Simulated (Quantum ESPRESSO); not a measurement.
# MnSe (Fm-3m) in Quantum ESPRESSO: a series of runs

The runs below take MnSe through band structure, single point, equation of state, with PBE, LDA.

Program: Quantum ESPRESSO 7.5. These are calculated values, not measurements. Logs are shortened: lines on timing, memory, paths and dates and some standing lists are left out, and cuts for length are marked.

## (1) The structure

It takes space group Fm-3m (No. 225, cubic). The conventional cell has a = 5.469 Å, b = 5.469 Å, c = 5.469 Å, α = 90.00°, β = 90.00°, γ = 90.00°. Se (site symmetry m-3m) has 6 Mn at 2.73 Å as nearest neighbours. Mn (site symmetry m-3m) has 6 Se at 2.73 Å as nearest neighbours.

The cell is a database's computed one.

## (2) Band structure, PBE, collinear spin, ferromagnetic start

pw.in reads:

```
&CONTROL
  calculation = 'scf'
  prefix = 'pwscf'
  outdir = './tmp'
  pseudo_dir = './pseudo'
  tprnfor = .true.
  tstress = .true.
  disk_io = 'low'
/
&SYSTEM
  ibrav = 0
  nat = 2
  ntyp = 2
  ecutwfc = 96
  nbnd = 26
  occupations = 'smearing'
  smearing = 'fd'
  degauss = 0.00367493
  nspin = 2
  starting_magnetization(1) = 0
  starting_magnetization(2) = 0.2667
/
&ELECTRONS
  conv_thr = 4d-10
  electron_maxstep = 120
  mixing_beta = 0.3
/
ATOMIC_SPECIES
Se    78.9710 Se.upf
Mn    54.9380 Mn.upf
CELL_PARAMETERS bohr
   0.0000000000    5.1670623618    5.1670623618
   5.1670623618    0.0000000000    5.1670623618
   5.1670623618    5.1670623618    0.0000000000
ATOMIC_POSITIONS bohr
Se     5.1670623618    5.1670623618    5.1670623618
Mn     0.0000000000    0.0000000000    0.0000000000
K_POINTS automatic
8 8 8 0 0 0
```

bands.in reads:

```
&CONTROL
  calculation = 'bands'
  prefix = 'pwscf'
  outdir = './tmp'
  pseudo_dir = './pseudo'
  disk_io = 'low'
  verbosity = 'high'
/
&SYSTEM
  ibrav = 0
  nat = 2
  ntyp = 2
  ecutwfc = 96
  nbnd = 26
  occupations = 'smearing'
  smearing = 'fd'
  degauss = 0.00367493
  nspin = 2
  starting_magnetization(1) = 0
  starting_magnetization(2) = 0.2667
/
&ELECTRONS
  conv_thr = 1d-08
  electron_maxstep = 120
  mixing_beta = 0.3
  diago_full_acc = .true.
/
ATOMIC_SPECIES
Se    78.9710 Se.upf
Mn    54.9380 Mn.upf
CELL_PARAMETERS bohr
   0.0000000000    5.1670623618    5.1670623618
   5.1670623618    0.0000000000    5.1670623618
   5.1670623618    5.1670623618    0.0000000000
ATOMIC_POSITIONS bohr
Se     5.1670623618    5.1670623618    5.1670623618
Mn     0.0000000000    0.0000000000    0.0000000000
K_POINTS crystal
60
 0.0000000000  0.0000000000  0.0000000000 1
 0.0625000000  0.0000000000  0.0625000000 1
 0.1250000000  0.0000000000  0.1250000000 1
 0.1875000000  0.0000000000  0.1875000000 1
 0.2500000000  0.0000000000  0.2500000000 1
 0.3125000000  0.0000000000  0.3125000000 1
 0.3750000000  0.0000000000  0.3750000000 1
 0.4375000000  0.0000000000  0.4375000000 1
 0.5000000000  0.0000000000  0.5000000000 1
 0.5000000000  0.0625000000  0.5625000000 1
 0.5000000000  0.1250000000  0.6250000000 1
 0.5000000000  0.1875000000  0.6875000000 1
 0.5000000000  0.2500000000  0.7500000000 1
 0.4375000000  0.3125000000  0.7500000000 1
 0.3750000000  0.3750000000  0.7500000000 1
 0.3375000000  0.3375000000  0.6750000000 1
 0.3000000000  0.3000000000  0.6000000000 1
 0.2625000000  0.2625000000  0.5250000000 1
 0.2250000000  0.2250000000  0.4500000000 1
 0.1875000000  0.1875000000  0.3750000000 1
 0.1500000000  0.1500000000  0.3000000000 1
 0.1125000000  0.1125000000  0.2250000000 1
 0.0750000000  0.0750000000  0.1500000000 1
 0.0375000000  0.0375000000  0.0750000000 1
 0.0000000000  0.0000000000  0.0000000000 1
 0.0625000000  0.0625000000  0.0625000000 1
 0.1250000000  0.1250000000  0.1250000000 1
 0.1875000000  0.1875000000  0.1875000000 1
 0.2500000000  0.2500000000  0.2500000000 1
 0.3125000000  0.3125000000  0.3125000000 1
 0.3750000000  0.3750000000  0.3750000000 1
 0.4375000000  0.4375000000  0.4375000000 1
 0.5000000000  0.5000000000  0.5000000000 1
 0.5250000000  0.4500000000  0.5250000000 1
 0.5500000000  0.4000000000  0.5500000000 1
 0.5750000000  0.3500000000  0.5750000000 1
 0.6000000000  0.3000000000  0.6000000000 1
 0.6250000000  0.2500000000  0.6250000000 1
 0.5833333333  0.2500000000  0.6666666667 1
 0.5416666667  0.2500000000  0.7083333333 1
 0.5000000000  0.2500000000  0.7500000000 1
 0.5000000000  0.2857142857  0.7142857143 1
 0.5000000000  0.3214285714  0.6785714286 1
 0.5000000000  0.3571428571  0.6428571429 1
 0.5000000000  0.3928571429  0.6071428571 1
 0.5000000000  0.4285714286  0.5714285714 1
 0.5000000000  0.4642857143  0.5357142857 1
 0.5000000000  0.5000000000  0.5000000000 1
 0.4821428571  0.4821428571  0.5357142857 1
 0.4642857143  0.4642857143  0.5714285714 1
 0.4464285714  0.4464285714  0.6071428571 1
 0.4285714286  0.4285714286  0.6428571429 1
 0.4107142857  0.4107142857  0.6785714286 1
 0.3928571429  0.3928571429  0.7142857143 1
 0.3750000000  0.3750000000  0.7500000000 1
 0.6250000000  0.2500000000  0.6250000000 1
 0.5937500000  0.1875000000  0.5937500000 1
 0.5625000000  0.1250000000  0.5625000000 1
 0.5312500000  0.0625000000  0.5312500000 1
 0.5000000000  0.0000000000  0.5000000000 1
```

Potentials or basis: PseudoDojo 0.4.1 SR PBE standard.

On the command line:

```
OMP_NUM_THREADS=1 pw.x -in pw.in > pw.out
OMP_NUM_THREADS=1 pw.x -in bands.in > bands.out
```

pw.out:

```text
This program is part of the open-source Quantum ESPRESSO suite
     for quantum simulation of materials; please cite
         "P. Giannozzi et al., J. Phys.:Condens. Matter 21 395502 (2009);
         "P. Giannozzi et al., J. Phys.:Condens. Matter 29 465901 (2017);
         "P. Giannozzi et al., J. Chem. Phys. 152 154105 (2020);
     in publications or presentations arising from this work. More details at

     Message from routine setup:
     using ibrav=0 with symmetry is DISCOURAGED, use correct ibrav instead

     G-vector sticks info
     --------------------
     sticks:   dense  smooth     PW     G-vecs:    dense   smooth      PW
     Sum        1417    1417    421                35053    35053    5577

     Using Slab Decomposition

     bravais-lattice index     =            0
     lattice parameter (alat)  =       7.3073  a.u.
     unit-cell volume          =     275.9060 (a.u.)^3
     number of atoms/cell      =            2
     number of atomic types    =            2
     number of electrons       =        31.00
     number of Kohn-Sham states=           26
     kinetic-energy cutoff     =      96.0000  Ry
     charge density cutoff     =     384.0000  Ry
     scf convergence threshold =      4.0E-10
     mixing beta               =       0.3000
     number of iterations used =            8  plain     mixing
     Exchange-correlation= PBE
                           (   1   4   3   4   0   0   0)

     celldm(1)=   7.307330  celldm(2)=   0.000000  celldm(3)=   0.000000
     celldm(4)=   0.000000  celldm(5)=   0.000000  celldm(6)=   0.000000

     crystal axes: (cart. coord. in units of alat)
               a(1) = (   0.000000   0.707107   0.707107 )
               a(2) = (   0.707107   0.000000   0.707107 )
               a(3) = (   0.707107   0.707107   0.000000 )

     reciprocal axes: (cart. coord. in units 2 pi/alat)
               b(1) = ( -0.707107  0.707107  0.707107 )
               b(2) = (  0.707107 -0.707107  0.707107 )
               b(3) = (  0.707107  0.707107 -0.707107 )

     PseudoPot. # 1 for Se read from file:
     Se.upf
     Pseudo is Norm-conserving + core correction, Zval = 16.0
     Generated using ONCVPSP code by D. R. Hamann
     Using radial grid of 1214 points,  6 beta functions with:
                l(1) =   0
                l(2) =   0
                l(3) =   1
                l(4) =   1
                l(5) =   2
                l(6) =   2

     PseudoPot. # 2 for Mn read from file:
     Mn.upf
     Pseudo is Norm-conserving + core correction, Zval = 15.0
     Generated using ONCVPSP code by D. R. Hamann
     Using radial grid of 1464 points,  6 beta functions with:
                l(1) =   0
                l(2) =   0
                l(3) =   1
                l(4) =   1
                l(5) =   2
                l(6) =   2

     atomic species   valence    mass     pseudopotential
     Se               16.00    78.97100     Se( 1.00)
     Mn               15.00    54.93800     Mn( 1.00)

     Starting magnetic structure
     atomic species   magnetization
     Se              0.000
     Mn              0.267

     48 Sym. Ops., with inversion, found

   Cartesian axes

     site n.     atom                  positions (alat units)
         1        Se     tau(   1) = (   0.7071068   0.7071068   0.7071068  )
         2        Mn     tau(   2) = (   0.0000000   0.0000000   0.0000000  )

     number of k points=    29  Fermi-Dirac smearing, width (Ry)=  0.0037
                       cart. coord. in units 2pi/alat
        k(    1) = (   0.0000000   0.0000000   0.0000000), wk =   0.0019531
        k(    2) = (   0.0883883   0.0883883  -0.0883883), wk =   0.0156250
        k(    3) = (   0.1767767   0.1767767  -0.1767767), wk =   0.0156250
        k(    4) = (   0.2651650   0.2651650  -0.2651650), wk =   0.0156250
        k(    5) = (  -0.3535534  -0.3535534   0.3535534), wk =   0.0078125
        k(    6) = (   0.1767767   0.0000000   0.0000000), wk =   0.0117188
[... 21 lines left out ...]
        k(   28) = (  -0.7071068   0.1767767  -0.0000000), wk =   0.0234375
        k(   29) = (  -0.7071068   0.3535534   0.0000000), wk =   0.0117188

     Dense  grid:    35053 G-vectors     FFT dimensions: (  45,  45,  45)

     Generating pointlists ...
     new r_m :   0.2917 (alat units)  2.1314 (a.u.) for type    1
     new r_m :   0.2917 (alat units)  2.1314 (a.u.) for type    2

     Initial potential from superposition of free atoms

     starting charge      30.9994, renormalised to      31.0000
     Starting wfcs are   19 randomized atomic wfcs +    7 random wfcs

     Self-consistent Calculation

     iteration #  1     ecut=    96.00 Ry     beta= 0.30
     Davidson diagonalization with overlap
     ethr =  1.00E-02,  avg # of iterations =  4.8

     Threshold (ethr) on eigenvalues was too large:
     Diagonalizing with lowered threshold

     Davidson diagonalization with overlap
     ethr =  1.93E-04,  avg # of iterations =  3.2

     total energy              =    -460.34455689 Ry
     estimated scf accuracy    <       0.06014326 Ry
[... 104 lines left out ...]
     iteration # 12     ecut=    96.00 Ry     beta= 0.30
     Davidson diagonalization with overlap
     ethr =  3.02E-11,  avg # of iterations =  1.5

     Magnetic moment per site  (integrated on atomic sphere of radius R)
     atom   1 (R=0.292)  charge= 14.3808  magn=  0.1121
     atom   2 (R=0.292)  charge= 13.3654  magn=  4.3243

     End of self-consistent calculation

 ------ SPIN UP ------------

          k = 0.0000 0.0000 0.0000 (  4381 PWs)   bands (ev):

   -70.6859 -39.5845 -39.5845 -39.5845 -36.6878 -36.6878 -36.6815 -36.6815
   -36.6815  -3.1588   7.6978   7.6978   7.6978   7.7875   7.7875   9.8082
     9.8082   9.8082  12.2186  19.4841  19.4841  19.4841  20.7916  21.6130
    21.6130  21.6130
[... 129 lines left out ...]
   -70.6856 -39.5876 -39.5870 -39.5860 -36.6877 -36.6872 -36.6815 -36.6810
   -36.6810  -1.8455   5.9830   6.0435   6.9610   7.9532   8.1245   8.3858
     8.6488   9.7384  13.2026  17.2827  19.6717  19.8156  21.2303  23.5106
    26.9823  28.4738

          k =-0.7071 0.0000 0.0000 (  4360 PWs)   bands (ev):

   -70.6856 -39.5882 -39.5861 -39.5861 -36.6879 -36.6875 -36.6817 -36.6809
   -36.6809  -1.8954   5.7010   7.3152   7.9744   8.1028   8.1028   8.1823
     8.1823   8.5709  11.4985  16.2301  21.4814  22.2893  22.2893  25.6710
    26.2662  26.2662
[... 38 lines left out ...]
   -70.6856 -39.5876 -39.5869 -39.5861 -36.6876 -36.6871 -36.6813 -36.6812
   -36.6810  -1.8859   5.5553   6.3730   6.6733   8.0657   8.1158   8.5983
     8.6092  10.0151  14.9196  16.4756  18.2953  19.0901  22.4568  22.6184
    26.2261  27.5991

          k =-0.7071 0.1768-0.0000 (  4360 PWs)   bands (ev):

   -70.6856 -39.5879 -39.5864 -39.5863 -36.6879 -36.6874 -36.6816 -36.6810
   -36.6809  -1.8549   5.8480   6.8867   6.8992   8.1825   8.2464   8.2966
     8.4092   8.8150  12.8452  16.7854  19.8259  20.3781  22.7198  25.0345
    26.2740  26.7128

          k =-0.7071 0.3536 0.0000 (  4388 PWs)   bands (ev):

   -70.6856 -39.5872 -39.5872 -39.5865 -36.6878 -36.6871 -36.6813 -36.6813
   -36.6809  -1.8133   6.2725   6.2725   6.3667   8.1826   8.3534   8.3534
     8.4313   8.8991  14.9933  17.1323  18.3404  18.3404  23.7910  23.7910
    26.2819  27.0009

 ------ SPIN DOWN ----------

          k = 0.0000 0.0000 0.0000 (  4381 PWs)   bands (ev):

   -66.3732 -36.6522 -36.6522 -36.6472 -36.6472 -36.6472 -35.0076 -35.0076
   -35.0076  -2.9524   9.9712   9.9712   9.9712  11.6517  11.6517  11.6517
    11.6807  11.6807  13.2003  20.5090  20.5090  20.5090  20.9511  23.1287
    23.1287  23.1287
[... 129 lines left out ...]
   -66.3729 -36.6525 -36.6524 -36.6471 -36.6467 -36.6466 -35.0118 -35.0106
   -35.0086  -1.6895   6.4166   6.7719   8.2526  11.5931  12.5419  12.5561
    12.6738  12.8066  14.6734  18.1908  20.1827  20.7964  22.3849  23.8436
    28.0114  29.0718

          k =-0.7071 0.0000 0.0000 (  4360 PWs)   bands (ev):

   -66.3729 -36.6523 -36.6519 -36.6473 -36.6465 -36.6465 -35.0126 -35.0097
   -35.0097  -1.7215   6.0057   8.3606   8.3606  10.6871  12.0357  12.6057
    12.6552  12.6552  13.0574  17.7752  21.9300  23.3963  23.3963  26.3488
    26.3488  26.5650
[... 38 lines left out ...]
   -66.3729 -36.6530 -36.6524 -36.6469 -36.6469 -36.6466 -35.0113 -35.0108
   -35.0080  -1.7367   6.2475   7.0081   8.0156  12.2349  12.2596  12.4064
    12.6715  13.1427  16.3056  17.3895  18.8440  19.9153  23.0264  23.5906
    27.3698  28.2852

          k =-0.7071 0.1768-0.0000 (  4360 PWs)   bands (ev):

   -66.3729 -36.6524 -36.6521 -36.6472 -36.6467 -36.6465 -35.0122 -35.0101
   -35.0093  -1.6902   6.2136   7.7240   7.8099  11.3850  12.2071  12.5966
    12.6240  12.6558  14.2568  17.9796  20.7629  20.9596  23.8323  25.5656
    26.3388  27.4723

          k =-0.7071 0.3536 0.0000 (  4388 PWs)   bands (ev):

   -66.3729 -36.6528 -36.6522 -36.6470 -36.6470 -36.6465 -35.0112 -35.0112
   -35.0088  -1.6583   6.8199   6.8199   7.3906  12.2504  12.2504  12.2866
    12.5821  12.6563  16.5077  18.1466  18.9466  18.9466  24.7642  24.7642
    26.3287  27.6854

     the Fermi energy is    11.3298 ev

!    total energy              =    -460.36743919 Ry
     estimated scf accuracy    <          1.5E-10 Ry
     smearing contrib. (-TS)   =      -0.00050303 Ry
     internal energy E=F+TS    =    -460.36693616 Ry

     The total energy is F=E-TS. E is the sum of the following terms:
     one-electron contribution =    -241.41692522 Ry
     hartree contribution      =     130.25283054 Ry
     xc contribution           =     -85.18527682 Ry
     ewald contribution        =    -264.01756466 Ry

     total magnetization       =     4.76 Bohr mag/cell
     absolute magnetization    =     4.76 Bohr mag/cell

     convergence has been achieved in  12 iterations

     Forces acting on atoms (cartesian axes, Ry/au):

     atom    1 type  1   force =    -0.00000000   -0.00000000    0.00000000
     atom    2 type  2   force =    -0.00000000   -0.00000000    0.00000000

     Total force =     0.000000     Total SCF correction =     0.000000

     Computing stress (Cartesian axis) and pressure

          total   stress  (Ry/bohr**3)                   (kbar)     P=      -18.50
  -0.00012576  -0.00000000  -0.00000000          -18.50       -0.00       -0.00
  -0.00000000  -0.00012576   0.00000000           -0.00      -18.50        0.00
   0.00000000   0.00000000  -0.00012576            0.00        0.00      -18.50

=------------------------------------------------------------------------------=
   JOB DONE.
=------------------------------------------------------------------------------=
```

It took 4.2 min on 1 thread of Arm Neoverse V1, shared host; peak memory 0.25 GiB.

Results:

| Property | Result |
| --- | --- |
| Free energy | -6263.6181 eV |
| Pressure | -1.9 GPa |
| Band gap on the k mesh | none (metal or under the smearing width) |
| Net moment | 4.76 μB per cell |
| Absolute moment | 4.76 μB per cell |
| Site moments | Se +0.11; Mn +4.32 μB |
| Valence electrons inside the program's atomic spheres | Se 14.38; Mn 13.37 |

Levels at the corners of the path, in eV from the Fermi level:
Spin up:
```tsv
point	band 14	band 15	band 16	band 17	band 18	band 19	band 20	band 21	band 22	band 23
Γ	-3.54	-3.54	-1.52	-1.52	-1.52	0.89	8.15	8.15	8.15	9.46
X	-3.23	-3.23	-3.15	-3.15	-2.76	0.17	4.90	10.15	10.96	10.96
W	-3.15	-2.98	-2.98	-2.90	-2.43	3.66	5.80	7.01	7.01	12.46
K	-3.38	-3.21	-2.94	-2.68	-1.59	1.87	5.95	8.34	8.49	9.90
Γ	-3.54	-3.54	-1.52	-1.52	-1.52	0.89	8.15	8.15	8.15	9.46
L	-3.25	-3.25	-2.92	0.22	0.22	2.42	4.88	4.88	7.62	11.12
U	-3.38	-3.21	-2.94	-2.68	-1.59	1.87	5.95	8.34	8.49	9.90
W	-3.15	-2.98	-2.98	-2.90	-2.43	3.66	5.80	7.01	7.01	12.46
L	-3.25	-3.25	-2.92	0.22	0.22	2.42	4.88	4.88	7.62	11.12
K	-3.38	-3.21	-2.94	-2.68	-1.59	1.87	5.95	8.34	8.49	9.90
U	-3.38	-3.21	-2.94	-2.68	-1.59	1.87	5.95	8.34	8.49	9.90
X	-3.23	-3.23	-3.15	-3.15	-2.76	0.17	4.90	10.15	10.96	10.96
```
Spin down:
| point | band 10 | band 11 | band 12 | band 13 | band 14 | band 15 | band 16 | band 17 |
| --- | --- | --- | --- | --- | --- | --- | --- | --- |
| Γ | -14.28 | -1.36 | -1.36 | -1.36 | 0.32 | 0.32 | 0.32 | 0.35 |
| X | -13.05 | -5.32 | -2.97 | -2.97 | -0.64 | 0.71 | 1.28 | 1.33 |
| W | -12.99 | -4.51 | -4.51 | -3.94 | 0.92 | 0.92 | 0.96 | 1.25 |
| K | -13.02 | -4.91 | -4.56 | -3.08 | 0.26 | 1.21 | 1.23 | 1.34 |
| Γ | -14.28 | -1.36 | -1.36 | -1.36 | 0.32 | 0.32 | 0.32 | 0.35 |
| L | -13.22 | -6.12 | -3.02 | -3.02 | 1.11 | 1.11 | 1.25 | 2.94 |
| U | -13.02 | -4.91 | -4.56 | -3.08 | 0.26 | 1.21 | 1.23 | 1.34 |
| W | -12.99 | -4.51 | -4.51 | -3.94 | 0.92 | 0.92 | 0.96 | 1.25 |
| L | -13.22 | -6.12 | -3.02 | -3.02 | 1.11 | 1.11 | 1.25 | 2.94 |
| K | -13.02 | -4.91 | -4.56 | -3.08 | 0.26 | 1.21 | 1.23 | 1.34 |
| U | -13.02 | -4.91 | -4.56 | -3.08 | 0.26 | 1.21 | 1.23 | 1.34 |
| X | -13.05 | -5.32 | -2.97 | -2.97 | -0.64 | 0.71 | 1.28 | 1.33 |

Caveat: a cell with one magnetic atom can't hold antiferromagnetic order, which such compounds often take; semilocal functionals often make such compounds metallic where correlation or magnetic order opens a gap, which also shifts bond lengths. With open d or f shells a metallic result of PBE can be an artefact of self-interaction; +U or a hybrid may open a gap.

(Continued in part 2 of 3.)
